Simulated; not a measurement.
WO3 (P4/nmm), work and stress of cleavage

The calculation used DFT PBEsol, scalar-relativistic, plane waves, PAW. Settings: plane waves to 420 eV, k-mesh 6×8×3 (Γ-centred), Gaussian smearing 0.05 eV. Spin–orbit coupling is left out, which matters for the heavy elements here. No spin polarisation. Energies are free energies at this smearing, counted from the undisturbed cell; pressure is positive in compression.

The starting cell (relaxed at this level; this form isn't the usual structure):

```
W O
1.0
     0.00000   -5.31465    0.00000
     0.00000    0.00000   -3.93293
    10.62930    0.00000    0.00000
W O
4 12
Direct
  0.00000 0.06442 0.18750
  0.00000 0.06442 0.68750
  0.50000 0.93558 0.93750
  0.50000 0.93558 0.43750
  0.25000 0.00000 0.06250
  0.25000 0.00000 0.56250
  0.25000 0.00000 0.31250
  0.25000 0.00000 0.81250
  0.75000 0.00000 0.31250
  0.75000 0.00000 0.81250
  0.75000 0.00000 0.06250
  0.75000 0.00000 0.56250
  0.00000 0.51058 0.18750
  0.00000 0.51058 0.68750
  0.50000 0.48942 0.43750
  0.50000 0.48942 0.93750
```

The cut lies on the cell's a–b face, a (1 0 0) plane (indices in the standard cell, whose axes needn't be the Cartesian ones shown) of area 20.90 Å², between layers 1.33 Å apart. Vector c is lengthened by d along the normal with the atoms' Cartesian places fixed: one unrelaxed cut a cell. The traction is positive where the two halves pull on each other.

```
d (Å) energy (J/m²) traction (GPa)
-0.30           1.27           -93.5
 0.00           0.00             0.0
 0.25           0.56            39.3
 0.50           1.73            51.2
 0.75           2.99            47.5
 1.00           4.08            38.9
 1.50           5.54            21.0
 2.00           6.31            10.9
 3.00           6.94             3.3
 4.50           7.22             1.1
 6.00           7.33             0.5
```

**Question.** What are the work of separation and the cleavage stress, and do they fit the universal binding curve?

**Answer.** The energy levels off near W ≈ 7.33 J/m² (the traction is down to 0.5 GPa), the energy of the two unrelaxed faces, 3.67 J/m² each on average. The largest sampled traction is 51.2 GPa at d = 0.50 Å, and a parabola through it and its two neighbours peaks at σ_max ≈ 51.7 GPa, d ≈ 0.57 Å. The curve E = W[1 − (1 + d/ℓ)exp(−d/ℓ)] peaks in traction at d = ℓ with σ_max = W/(eℓ); with 1 J/m² per Å = 10 GPa this W and σ_max give ℓ = 0.52 Å. A parabola through that curve at the same three d peaks at 0.56 Å, against 0.57 Å here, a fair fit. The cut parts unlike faces (O/W and O); in an ionic crystal that makes them polar, and the energy then depends on the thickness of the slab. The opened faces are metallic here, and spin polarisation, left out, could lower W. Real crystals break at far lower stress, because cracks concentrate it, and on the plane of lowest W, which needn't be this one.

The cut is rigid; relaxing the faces lowers these energies and usually the stresses.

The gap closes along the scan, which can put kinks into the curve.

Cost: 11 runs of about 27 core-minutes in all, on Arm Neoverse V1 (shared hosts).